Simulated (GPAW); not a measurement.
# GaSb (Imm2) in GPAW: single point with PBE

Aim: the single point of GaSb with PBE.

Everything below comes from runs of GPAW 26.7.0. Logs are shortened: lines on timing, memory, paths and dates and some standing lists are left out, and cuts for length are marked. The log counts tension as positive stress, the text compression.

### 1 The cell of the first run

It takes space group Imm2 (No. 44, orthorhombic). The conventional cell has a = 4.304 Å, b = 4.348 Å, c = 6.118 Å, α = 90.00°, β = 90.00°, γ = 90.00°. Sb (site symmetry mm2) has 4 Ga at 2.64 to 2.66 Å as nearest neighbours. Around Ga (site symmetry mm2) lie 4 Sb at 2.64 to 2.66 Å.

### 2 Single point, PBE (strain = -0.01)

run.py

```python
from ase.dft.bandgap import bandgap
from ase.io import read, write
from ase.units import Bohr, GPa
from gpaw import GPAW, PW
from gpaw.elf import elf_from_dft_calculation

atoms = read('POSCAR')

calc = GPAW(mode=PW(600),
            xc='PBE',
            kpts={'size': (8, 8, 8), 'gamma': True},
            occupations={'name': 'fermi-dirac', 'width': 0.05},
            nbands=18,
            convergence={'density': 1e-05, 'energy': 1e-05},
            maxiter=150,
            txt='gpaw.txt')
atoms.calc = calc
energy = atoms.get_potential_energy()
forces = atoms.get_forces()
stress = atoms.get_stress()
calc.write('gs.gpw')
write('result.traj', atoms)
print(f'Energy: {energy:.6f} eV')
print('Forces (eV/A):')
print(forces.round(4))
print('Stress (GPa):', (stress / GPa).round(3))
print('Fermi level:', round(calc.get_fermi_level(), 4), 'eV')
print(f'Gap: {bandgap(calc)[0]:.4f} eV, direct: {bandgap(calc, direct=True)[0]:.4f} eV')

# fields on the real-space grid
write('density.cube', atoms, data=calc.get_pseudo_density() * Bohr**3)
write('potential.cube', atoms, data=calc.get_electrostatic_potential())
write('elf.cube', atoms, data=elf_from_dft_calculation(calc).data)
```

POSCAR

```
GaSb
1.0
   -0.0152950000      3.0590000000      3.0590000000
    3.0590000000     -0.0152950000      3.0590000000
    3.0437050000      3.0437050000      0.0000000000
Sb Ga
1 1
Direct
    0.7500000000      0.7500000000      0.7500000000
    0.0000000000      0.0000000000      0.0000000000
```

Potentials or basis: GPAW PAW data sets (gpaw-data 1.2.1), pw.

Run with:

```bash
$ OMP_NUM_THREADS=1 python run.py
```

gpaw.txt:

```text
__  _  _
 | _ |_)|_||  |
 |__||  | ||/\| - 26.7.0

Input parameters:
  mode=PW(ecut=600.0),
  convergence={'density': 1e-05, 'energy': 1e-05},
  kpts=MonkhorstPack(size=(8, 8, 8), gamma=True),
  maxiter=150,
  nbands=18,
  occupations=Occupations(name='fermi-dirac', width=0.05),
  xc=XC(name='PBE')

Diagonalizing LCAO Hamiltonian
Converting LCAO to pw mode

                     Sb

       Ga

Atoms  # Å, Bohr magnetons
|   | symbol |        x |        y |        z |    initial magnetic moments |
|---|--------|----------|----------|----------|-----------------------------|
| 0 |     Sb | 4.565558 | 4.565557 | 4.588500 | ( 0.0000,  0.0000,  0.0000) |
| 1 |     Ga | 0.000000 | 0.000000 | 0.000000 | ( 0.0000,  0.0000,  0.0000) |

Unit cell  # Å
| periodic |         x |         y |        z |  lengths |    angles |
|----------|-----------|-----------|----------|----------|-----------|
|      yes | -0.015295 |  3.059000 | 3.059000 | 4.326106 | 60.165467 |
|      yes |  3.059000 | -0.015295 | 3.059000 | 4.326106 | 60.165467 |
|      yes |  3.043705 |  3.043705 | 0.000000 | 4.304449 | 60.330658 |

Number of symmetries: 4
Symmetry operations  # r_c * U_cc + t_c -> r_c
|   | kind |            matrix            |
|---|------|------------------------------|
| 0 |  E   |  1, 0, 0,  0, 1, 0,  0, 0, 1 |
| 1 |  σ   |  1, 0,-1,  0, 1,-1,  0, 0,-1 |
| 2 |  σ   |  0, 1, 0,  1, 0, 0,  0, 0, 1 |
| 3 |  C2  |  0, 1,-1,  1, 0,-1,  0, 0,-1 |

BZ-sampling:
  Number of BZ points: 512
  Number of IBZ points: 95

  Monkhorst-Pack size: [8, 8, 8]
  Monkhorst-Pack shift: [0.0625, 0.0625, 0.0625]

K-points  # in reciprocal-cell coordinates
|     |                                coordinates |     weight |
|-----|--------------------------------------------|------------|
|   0 | (  0.00000000,   0.00000000,   0.00000000) | 0.00195312 |
|   1 | (  0.12500000,  -0.12500000,   0.00000000) | 0.00390625 |
|   2 | (  0.12500000,   0.00000000,   0.00000000) | 0.00781250 |
|   3 | (  0.12500000,   0.00000000,   0.12500000) | 0.00781250 |
|   4 | (  0.12500000,   0.12500000,   0.00000000) | 0.00390625 |
|   5 | (  0.12500000,   0.12500000,   0.12500000) | 0.00781250 |
|   6 | (  0.12500000,   0.12500000,   0.25000000) | 0.00390625 |
|   7 | (  0.25000000,  -0.25000000,   0.00000000) | 0.00390625 |
|   8 | (  0.25000000,  -0.25000000,   0.50000000) | 0.00390625 |
|   9 | (  0.25000000,  -0.12500000,   0.00000000) | 0.00781250 |
| ... |                                            |            |
|  94 | (  0.50000000,   0.50000000,   0.50000000) | 0.00390625 |

Plane wave coefficients: 1929
Cutoff: 600.0 eV

Spin-components: 1 (collinear spins)
Bands:           18
Projectors:      11
Spin-degeneracy: 2
Datatype:        complex128

Parallelization:
  kpt:    1
  domain: 1
  band:   1

Density:
  Valence electrons: 18.0
  Components: 1
  Grid points: [25 25 25]
  Charge: 0.0  # |e|

Potential:
  Grid points: [25 25 25]

species:
  Sb:
    name:    Antimony
    Z:       51.0
    valence: 15
    core:    36
    charge:  0.0  # [|e|]
    compensation charges:
      type: gauss
      rc: 0.36  # [Å]
      lmax: 2
    cutoffs:
      filter: 2.23  # [Å]
      core: 2.23  # [Å]
    projectors
    | kind |    occ | energy [eV] | rcut [Å] |
    |------|--------|-------------|----------|
    |   5s |  2.000 |     -12.815 |    1.154 |
    |   5p |  3.000 |      -4.830 |    1.233 |
    |   4d | 10.000 |     -33.514 |    1.196 |
    |    s |        |      14.396 |    1.154 |
    |    p |        |      22.381 |    1.233 |
    |    d |        |      -6.303 |    1.196 |

    Using partial waves for Sb as LCAO basis

  Ga:
    name:    Gallium
    Z:       31.0
    valence: 3
    core:    28
    charge:  0.0  # [|e|]
    compensation charges:
      type: gauss
      rc: 0.37  # [Å]
      lmax: 2
    cutoffs:
      filter: 2.06  # [Å]
      core: 4.17  # [Å]
    projectors
    | kind |    occ | energy [eV] | rcut [Å] |
    |------|--------|-------------|----------|
    |   4s |  2.000 |      -8.945 |    1.164 |
    |   4p |  1.000 |      -2.580 |    1.164 |
    |    s |        |      18.266 |    1.164 |
    |    p |        |      24.631 |    1.164 |
    |    d |        |       0.000 |    1.164 |

    Using partial waves for Ga as LCAO basis

Reference energy: -229166.229777  # eV

eigensolver:
  PPCG
  Converge bands: occupied
  niter=2

density mixing:
  MSR1-Mixer
  Pratt-step length: 0.05
  Maximum mixing coefficient: 0.75
  Old densities: 10
  SVD Regularization: 0.005
  Good broyden scale: 1.0
  Trust region scale: 1.0
  Backstep threshold: 4.0
  History deletion threshold: 6.0
  Fourier metric: weight=20.0, sigma=0.015

occupation numbers:
  Fermi-Dirac:
    width: 0.0500  # eV

poisson solver:
  ecut: 4800.0  # eV

xc functional:
  name: PBE with 2 nearest neighbor stencil

convergence criteria:
- Maximum integral of absolute [dens]ity change: 1e-05 electrons / valence electron
- Maximum [total energy] change in last 3 cyles: 1e-05 eV / valence electron
- Maximum integral of absolute [eigenst]ate change: 4e-08 eV^2 / valence electron
maximum number of iterations: 150

SCF iterations
|iter     | |      energy | eigst |  dens |
|---------|-|-------------|-------|-------|
|iter:   1| |   -7.656345 | +0.21 |       |
|iter:   2| |   -7.659594 | -2.01 | -1.29 |
|iter:   3| |   -7.642858 | -2.47 | -1.31 |
|iter:   4| |   -7.644809 | -3.16 | -1.85 |
|iter:   5| |   -7.645178 | -4.23 | -2.59 |
|iter:   6| |   -7.645306 | -4.90 | -2.97 |
|iter:   7| |   -7.645307c| -6.60 | -4.13 |
|iter:   8| |   -7.645308c| -7.45c| -4.58 |
|iter:   9| |   -7.645308c| -8.32c| -5.39c|

Converged in 9 steps
Energy contributions relative to reference atoms: (reference = -229166.229777)

Energy contributions:
  Kinetic:          12.460845
  Coulomb:         -10.951874
  Zero:              0.192747
  External:          0.000000
  Xc:               -9.346818
  Entropy:          -0.000418
  Spinorbit:         0.000000
  ----------------------------
  Free energy:      -7.645516
  Extrapolated:     -7.645308

dipole moment: (-10.981849, -10.981849, -11.074432)  # |e|*Ang

Fermi level: 4.967
Eigenvalues  # (at kpt = [0.000, 0.000, 0.000])
| band index |      eig [eV] | occ [0-2] |
|------------|---------------|-----------|
|          0 |       -23.868 |     2.000 |
|          1 |       -23.868 |     2.000 |
|          2 |       -23.868 |     2.000 |
|          3 |       -23.851 |     2.000 |
|          4 |       -23.851 |     2.000 |
|          5 |        -6.562 |     2.000 |
[... 10 lines left out ...]
|         16 |        14.405 |     0.000 |
|         17 |        14.450 |     0.000 |

Gap: 0.086 eV
Transition (v -> c):
  (s=0, k=0, n=8, [0.00, 0.00, 0.00]) -> (s=0, k=0, n=9, [0.00, 0.00, 0.00])
No difference between direct/indirect transitions

Forces  # eV/Ang
|        x |        y |        z |
|----------|----------|----------|
| -0.00000 |  0.00000 | -0.07790 |  # Sb   0
|  0.00000 | -0.00000 |  0.07791 |  # Ga   1

Stress tensor  # eV/Ang^3
|         x |         y |         z |
|-----------|-----------|-----------|
| -0.014716 | -0.003671 | -0.000000 |
| -0.003671 | -0.014716 |  0.000000 |
| -0.000000 |  0.000000 | -0.014693 |

# Writing to gs.gpw (mode='')
```

It took 42 s on 1 thread of Arm Neoverse V2, shared host; peak memory 0.23 GiB.

What came out:

| Property | Result |
| --- | --- |
| Free energy | -7.6455 eV |
| Pressure | 2.4 GPa |
| Largest force | 0.078 eV/Å |
| Band gap on the k mesh | 0.09 eV, direct |

Forces on the atoms (eV/Å):
```
Sb   0.000  0.000 -0.078
Ga   0.000  0.000  0.078
```

Stress tensor (GPa, compression positive):
```
2.36 0.59 0.00
0.59 2.36 0.00
0.00 0.00 2.35
```

Levels at points of the mesh, in eV from the valence-band top:
| k point | band 6 | band 7 | band 8 | band 9 | band 10 | band 11 | band 12 | band 13 |
| --- | --- | --- | --- | --- | --- | --- | --- | --- |
| (0.00, 0.00, 0.00) | -11.45 | -0.02 | -0.02 | 0.00 | 0.09 | 2.74 | 2.81 | 2.87 |
| (0.50, 0.00, 0.00) | -9.91 | -6.33 | -1.14 | -1.13 | 0.47 | 3.76 | 3.83 | 6.52 |
| (0.50, 0.00, 0.50) | -9.08 | -6.77 | -2.57 | -2.57 | 0.92 | 1.26 | 8.73 | 8.74 |
| (0.50, 0.50, 0.00) | -9.08 | -6.77 | -2.61 | -2.53 | 0.92 | 1.27 | 8.73 | 8.75 |
| (0.50, 0.50, 0.50) | -9.86 | -6.35 | -1.18 | -1.18 | 0.40 | 3.73 | 3.80 | 6.48 |

Caveat: the density grid can change from cell to cell, which puts small steps into energies and stress; spin-orbit coupling is left out, which moves the levels of the heavy elements. A k mesh can miss the band edges.
